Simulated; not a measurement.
**YAlGe: one input, then a changed one**

The cell is COD entry 9007848, as deposited and not checked against the literature; nothing was relaxed.

First run: DFT, PBE, all-electron LAPW, scalar-relativistic.

Command: `dft run input.yaml --threads 2 --pin off --max-ram 6144MiB --backend cpu --events-out ev --progress --plain --runs-dir out` The run took about 150 s on 2 threads of a shared machine.

```yaml
crystal:
  lattice:
    - [2.0252, -5.22, 0.0]
    - [2.0252, 5.22, 0.0]
    - [0.0, 0.0, 5.7646]
  atoms:
    - { symbol: "Y", position: [0.6901, 0.3099, 0.75] }
    - { symbol: "Y", position: [0.3099, 0.6901, 0.25] }
    - { symbol: Al, position: [0.0, 0.0, 0.5] }
    - { symbol: Al, position: [0.0, 0.0, 0.0] }
    - { symbol: Ge, position: [0.3942, 0.6058, 0.75] }
    - { symbol: Ge, position: [0.6058, 0.3942, 0.25] }
kpoints:
  mp_grid: { grid: [9, 9, 6] }
  band_path:
    path:
      - [0.0, 0.0, 0.0]
      - [-0.5, 0.5, 0.0]
      - [-0.2876300539, 0.7123699461, 0.0]
      - [0.2876300539, 0.2876300539, 0.0]
      - [0.0, 0.0, 0.0]
      - [0.0, 0.0, 0.5]
      - [0.2876300539, 0.2876300539, 0.5]
      - [-0.2876300539, 0.7123699461, 0.5]
      - [-0.5, 0.5, 0.5]
    npoints: 14
scf:
  occupations: { method: fermi_dirac, width: 0.03 }
hamiltonian:
  xc: pbe
  pseudopotentials: { kind: all_electron, lapw: { basis_error: 0.001 } }
output:
  forces: true
  stress: true
  eigenvalues: true
  populations: true
  dos: { projected: true, de: 0.2, e_range: [-14, 8] }
```

Result: converged; pressure 0.82 GPa; largest force 0.021 eV/Å; no gap on the k mesh; 11 SCF iterations.

The input is then changed:

```diff
@@ -12,5 +12,5 @@
     - { symbol: Ge, position: [0.6058, 0.3942, 0.25] }
 kpoints:
-  mp_grid: { grid: [9, 9, 6] }
+  mp_grid: { grid: [9, 9, 6], shift: [0.5, 0.5, 0.5] }
   band_path:
     path:
@@ -35,4 +35,3 @@
   eigenvalues: true
   populations: true
-  dos: { projected: true, de: 0.2, e_range: [-14, 8] }
```

**Question.** What does the second run give?

**Answer.** It converged; energy at zero smearing -1.2 meV/atom from the first run; pressure 0.81 GPa; largest force 0.046 eV/Å; no gap on the k mesh; 11 SCF iterations.

The results part of its log:

```
SCF 1 converged in 11 iterations: F = -311690.336065 eV  dr2 = 4.38e-9
NSCF: frozen V_eff on 113 k-points
SCF converged after 11 iterations
Free energy (F): -311690.336065 eV
Harris-Foulkes:  -311690.336065 eV  (|F-HF|=1.16e-9)
Internal energy: -311690.332894 eV  (E = F + TS)
E sigma→0 (E₀):  -311690.334479 eV
Entropy (-TS):   -0.003171 eV (-0.528 meV/atom)
Fermi energy:    12.570042 eV
--- Per-component energies (eV) ---
  E_band       = -8943.372637
  E_kinetic    = 319874.153758
  E_xc         = -11328.968875
  E_electrostatic = -620235.517776  (all electrons and nuclei)
  E_smearing   = -0.003171  (= −TS)
  E_closure    = 0.000000  (closes the sum)
  E_atoms      = -311660.629480  (free atoms, spherical and without spin; not in F)
  Σ components = -311690.336065   (vs F -311690.336065, Δ=0.00e0)
  Basis errors (estimates in eV, not in F): energy 3.0e-4 per atom: plane waves 2.6e-4 (1.4e-4 summed), levels above the bands 1.3e-77, relativity 2.5e-8, radial functions 4.1e-5, core shells 5.4e-7; eigenvalues (radial functions only) 1.4e-6; not estimated: angular momenta, meshes, grids; target (lapw.basis_error) 1.0e-3; muffin-tin radii Al 1.253 Å, Ge 1.467 Å, Y 1.468 Å
--- Forces (eV/Å), atoms counted from 1 ---
  atom   1  Y      0.00000000     0.04562603     0.00000000
  atom   2  Y      0.00000000    -0.04562603     0.00000000
  atom   3  Al     0.00000000     0.00000000    -0.00000000
  atom   4  Al     0.00000000     0.00000000     0.00000000
  atom   5  Ge     0.00000000    -0.02405616     0.00000000
  atom   6  Ge     0.00000000     0.02405616     0.00000000
  max |Σ_I F_I| component: 7.40e-32 eV/Å
--- Stress (GPa, compression-positive) ---
        1.107939       0.000000       0.000000
        0.000000       0.694253       0.000000
        0.000000       0.000000       0.620194
  P = ⅓ Tr σ = 0.8075 GPa (8.075 kbar)
--- Band table (eV; the first three rows and the last of 75) ---
  k-point 0: bands = ["-268.2848", "-268.2848", "-268.2840", "-268.2840", "-268.2729", "-268.2729", "-150.6301", "-150.6301", "-132.8952", "-132.8952", "-132.8912", "-132.8912", "-132.8849", "-132.8849", "-132.8832", "-132.8832", "-132.8824", "-132.8824", "-97.7800", "-97.7800", "-97.7523", "-97.7523", "-97.7417", "-97.7416", "-90.8650", "-90.8643", "-52.3463", "-52.3389", "-52.3381", "-52.3380", "-52.3050", "-52.3023", "-29.8639", "-29.8388", "-11.5620", "-11.5523", "-11.5502", "-11.5498", "-11.5436", "-11.5406", "-11.5182", "-11.5153", "-11.5093", "-11.5017", "-10.0283", "-9.9556", "-9.9444", "-9.8619", "-9.8045", "-9.7768", "1.8160", "3.8595", "7.6336", "8.4155", "9.5499", "10.0647", "10.5391", "10.7741", "11.7557", "11.9613", "13.0542", "13.4206", "14.5072", "14.9378", "15.2733", "15.4115", "16.1823", "16.7011", "16.8239", "17.1625", "17.1714", "17.9734"]
  k-point 1: bands = ["-268.2848", "-268.2848", "-268.2840", "-268.2840", "-268.2729", "-268.2729", "-150.6301", "-150.6301", "-132.8952", "-132.8952", "-132.8912", "-132.8912", "-132.8849", "-132.8849", "-132.8832", "-132.8832", "-132.8824", "-132.8824", "-97.7800", "-97.7800", "-97.7523", "-97.7523", "-97.7417", "-97.7416", "-90.8649", "-90.8644", "-52.3451", "-52.3391", "-52.3388", "-52.3382", "-52.3047", "-52.3027", "-29.8605", "-29.8422", "-11.5625", "-11.5542", "-11.5522", "-11.5508", "-11.5426", "-11.5405", "-11.5175", "-11.5130", "-11.5118", "-11.5016", "-10.0216", "-9.9705", "-9.9276", "-9.8455", "-9.8295", "-9.7772", "2.0460", "3.5262", "7.7789", "8.5401", "9.6750", "10.2036", "10.2729", "10.5911", "11.3247", "12.2995", "13.3791", "13.4487", "14.6347", "14.6763", "14.9974", "15.2098", "16.0059", "16.6622", "16.8677", "17.3134", "17.3377", "17.5067"]
  k-point 2: bands = ["-268.2848", "-268.2848", "-268.2840", "-268.2840", "-268.2729", "-268.2729", "-150.6301", "-150.6301", "-132.8952", "-132.8952", "-132.8912", "-132.8912", "-132.8849", "-132.8849", "-132.8832", "-132.8832", "-132.8824", "-132.8824", "-97.7800", "-97.7800", "-97.7523", "-97.7523", "-97.7417", "-97.7416", "-90.8647", "-90.8645", "-52.3432", "-52.3410", "-52.3386", "-52.3383", "-52.3041", "-52.3034", "-29.8547", "-29.8480", "-11.5618", "-11.5586", "-11.5526", "-11.5519", "-11.5415", "-11.5408", "-11.5162", "-11.5143", "-11.5086", "-11.5040", "-10.0093", "-9.9913", "-9.8980", "-9.8628", "-9.8187", "-9.7924", "2.4679", "3.0040", "8.1285", "8.5071", "9.7720", "10.0255", "10.1162", "10.4767", "11.4649", "11.9456", "13.7622", "13.8812", "14.3583", "14.5837", "14.7716", "15.3879", "16.1459", "16.5930", "16.6280", "17.0973", "17.1977", "17.6339"]
  k-point 74: bands = ["-268.2848", "-268.2848", "-268.2840", "-268.2840", "-268.2729", "-268.2729", "-150.6301", "-150.6301", "-132.8952", "-132.8952", "-132.8912", "-132.8912", "-132.8849", "-132.8849", "-132.8832", "-132.8832", "-132.8824", "-132.8824", "-97.7800", "-97.7800", "-97.7523", "-97.7523", "-97.7417", "-97.7416", "-90.8647", "-90.8645", "-52.3432", "-52.3410", "-52.3386", "-52.3383", "-52.3041", "-52.3034", "-29.8552", "-29.8483", "-11.5601", "-11.5599", "-11.5476", "-11.5464", "-11.5429", "-11.5419", "-11.5207", "-11.5184", "-11.5074", "-11.5054", "-10.0408", "-10.0156", "-9.8716", "-9.8279", "-9.8262", "-9.8017", "2.8674", "3.2686", "6.7319", "7.2128", "10.6519", "10.7024", "10.9295", "11.2472", "12.0473", "12.3450", "13.6909", "13.7783", "13.8550", "14.1911", "14.5290", "14.6598", "15.2436", "15.4272", "16.0498", "16.3351", "16.9927", "17.6220"]
--- Löwdin populations: 6 sites ---
  site symbol       q [e]
     0      Y     38.5795
     1      Y     38.5795
     2     Al     13.0144
     3     Al     13.0144
     4     Ge     32.3322
     5     Ge     32.3322
  spilling = 0.000880 (of n_electrons = 168.000000)
```
